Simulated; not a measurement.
# HfO2: do energies and stresses tell the same story?

All numbers below come from DFT PBE, scalar-relativistic, plane waves, PAW.

Settings: cutoff 420 eV, Γ-centred mesh 6×6×6 on the computed 12-atom cell, Gaussian smearing of 0.02 eV; no spin polarisation.

Relaxed cell: P2_1/c, a = 5.161 Å, b = 5.212 Å, c = 5.352 Å, α = 90.00°, β = 99.65°, γ = 90.00°, 12 atoms in the primitive cell.

Energies at zero smearing and pressures from the stress tensor, at volumes with shape and atoms relaxed:
| V (Å³/atom) | E − E(first) (meV/atom) | P (GPa) |
| --- | --- | --- |
| 10.763 | 0.00 | 16.35 |
| 11.117 | -29.90 | 10.76 |
| 11.472 | -47.97 | 5.65 |
| 11.827 | -54.34 | 0.00 |
| 12.182 | -48.17 | -5.45 |
| 12.537 | -31.13 | -9.59 |

Problem. Check P = −dE/dV between neighbouring volumes, and get the bulk modulus from the pressures alone.

Solution. With 1 eV/Å³ = 160.2 GPa:
| middle V (Å³/atom) | −ΔE/ΔV (GPa) | mean P (GPa) |
| --- | --- | --- |
| 10.940 | 13.500 | 13.559 |
| 11.295 | 8.161 | 8.209 |
| 11.650 | 2.877 | 2.828 |
| 12.004 | -2.787 | -2.725 |
| 12.359 | -7.694 | -7.521 |

The two differ by 0.17 GPa at most. The mean of two end pressures misses the average over a step by about ΔV² P″/12, up to 0.22 GPa here; with that taken off 0.05 GPa remains, from the finite cutoff, the mesh or the relaxation's tolerance. Around V = 11.827 Å³/atom, the two neighbours give B = −V ΔP/ΔV = 11.827 × 11.11 / 0.710 = 185.1 GPa, against B0 = 178.7 GPa from the Birch–Murnaghan fit of the energies, which describes these points poorly (B0' = -0.3).

Spin–orbit coupling is left out, which can shift energies with elements as heavy as these.

Energies and stresses do tell the same story, including its odd part. A solid normally stiffens as it is compressed, so the pressure should change faster towards small volumes. Here the slope is steepest around equilibrium, weaker between 11.117 and 11.472 Å³/atom, and weakest in the most expanded step. Because the energy differences reproduce this pattern, it belongs to the computed energy surface and isn't an error in the stress alone.

The softening on expansion is ordinary weakening of the Hf–O bonds. The softer response under compression probably comes from the low-symmetry monoclinic structure, which can take up strain by changing its cell angle and tilting its Hf–O polyhedra rather than only by shortening stiff, strongly polar bonds. A switch between relaxation paths would look similar. Either would explain why a single smooth equation of state fits poorly, and the negative B0' shouldn't be read as a material constant. The bulk modulus near equilibrium is better supported, but the agreement tests internal consistency, not the functional's accuracy.

Wall time of the runs with 12 atoms in the input, where recorded: PBE single point, 2.6 min on 2 threads; PBE fixed-volume relaxation (2 runs), 1.8 to 4.1 min each on 2 to 4 threads; PBE cell relaxation, 4.8 min on 2 threads. They ran on Arm Neoverse V2 or virtual AMD Turin (Zen 5). Launch command of the longest: `dft run input.yaml --threads 2 --pin off --max-ram 5120MiB --backend cpu --events-out ev --progress --plain --runs-dir out`. The times give a sense of scale, and aren't a controlled comparison. The hosts were shared with other jobs. The program was a development build.
